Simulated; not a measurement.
# CaPd5: do energies and stresses tell the same story?

The calculation used DFT PBEsol, scalar-relativistic, plane waves, PAW.

Settings: cutoff 420 eV, Γ-centred mesh 12×12×8 on the computed 6-atom cell, Gaussian smearing of 0.10 eV; no spin polarisation.

Relaxed cell: P6/mmm, a = 5.260 Å, b = 5.260 Å, c = 4.381 Å, α = 90.00°, β = 90.00°, γ = 120.00°, 6 atoms in the primitive cell. Whether it is the stable form of this composition wasn't checked.

Energies at zero smearing and pressures from the stress tensor, at volumes with shape and atoms relaxed:
| V (Å³/atom) | E − E(first) (meV/atom) | P (GPa) |
| --- | --- | --- |
| 15.396 | 0.00 | 24.14 |
| 15.921 | -65.87 | 16.35 |
| 16.446 | -108.44 | 9.87 |
| 16.971 | -131.63 | 4.48 |
| 17.496 | -138.70 | 0.00 |
| 18.020 | -132.36 | -3.73 |
| 18.545 | -114.88 | -6.83 |
| 19.245 | -77.47 | -10.14 |

Task: Check P = −dE/dV between neighbouring volumes, and get the bulk modulus from the pressures alone.

Result: With 1 eV/Å³ = 160.2 GPa:
```json
{"middle V (Å³/atom)": "15.658", "−ΔE/ΔV (GPa)": "20.107", "mean P (GPa)": "20.243"}
{"middle V (Å³/atom)": "16.183", "−ΔE/ΔV (GPa)": "12.994", "mean P (GPa)": "13.109"}
{"middle V (Å³/atom)": "16.708", "−ΔE/ΔV (GPa)": "7.080", "mean P (GPa)": "7.177"}
{"middle V (Å³/atom)": "17.233", "−ΔE/ΔV (GPa)": "2.159", "mean P (GPa)": "2.240"}
{"middle V (Å³/atom)": "17.758", "−ΔE/ΔV (GPa)": "-1.935", "mean P (GPa)": "-1.869"}
{"middle V (Å³/atom)": "18.283", "−ΔE/ΔV (GPa)": "-5.336", "mean P (GPa)": "-5.282"}
{"middle V (Å³/atom)": "18.895", "−ΔE/ΔV (GPa)": "-8.566", "mean P (GPa)": "-8.487"}
```

The two differ by 0.14 GPa at most. The mean of two end pressures misses the average over a step by about ΔV² P″/12, up to 0.12 GPa here; with that taken off 0.02 GPa remains. Around V = 17.496 Å³/atom, the two neighbours give B = −V ΔP/ΔV = 17.496 × 8.22 / 1.050 = 137.0 GPa, against B0 = 136.0 GPa from the Birch–Murnaghan fit of the energies.

Wall times with 6 atoms in the input, where recorded: PBEsol fixed-volume relaxation (7 runs), 1.7 to 2.2 min each; PBEsol cell relaxation, 2.6 min; PBEsol single point, 3.2 min. They ran on one thread of Arm Neoverse V1. Launch command: `dft run input.yaml --threads 1 --pin off --max-ram 2560MiB --backend cpu --events-out ev --progress --plain --runs-dir out`. The times give a sense of scale, and aren't a controlled comparison. The hosts were shared with other jobs. The program was a development build.
